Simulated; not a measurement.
**MgSe: the effect of functional**

MgSe:

```
CELL_PARAMETERS angstrom
0.00000 2.92880 2.92880
2.92880 0.00000 2.92880
2.92880 2.92880 0.00000
ATOMIC_POSITIONS crystal
Se 0.75000 0.75000 0.75000
Mg 0.00000 0.00000 0.00000
```

The cell comes from a database or a generator and needn't be the stable form of this composition.

The cell isn't the ideal one: volume scaled by 0.96.

Alike in all runs:

```yaml
Program: an electronic-structure code
Task: single point
Potentials_or_basis: all-electron LAPW, scalar-relativistic
Basis_error_allowed: 0.001 eV/atom
k_mesh: 8 × 8 × 8
Occupations: fermi-dirac, width 0.05 eV
Spin: no spin polarisation
```

| functional | cutoff | gap on the mesh (eV) | pressure (GPa) |
| --- | --- | --- | --- |
| LDA | 235 eV (chosen from the basis error) | 2.58 | 0.4 |
| PBEsol | 234 eV (chosen from the basis error) | 2.69 | 2.1 |
| r2SCAN | 234 eV (chosen from the basis error) | ? | ? |

Q: What does the run with functional r2SCAN give?

A: gap on the mesh 3.55 eV; pressure 2.5 GPa.

A k mesh can miss the band edges.

Runs at the PBE level aren't shown here.

Wall-clock times with 2 atoms in the input: PBEsol single point, 11 s; LDA single point, 12 s; r2SCAN single point, 14 s. They ran on one thread of Intel Xeon at 2.7 GHz. Each time covers all that its run computed. The hosts were shared, so the times are rough. The program was a development build.
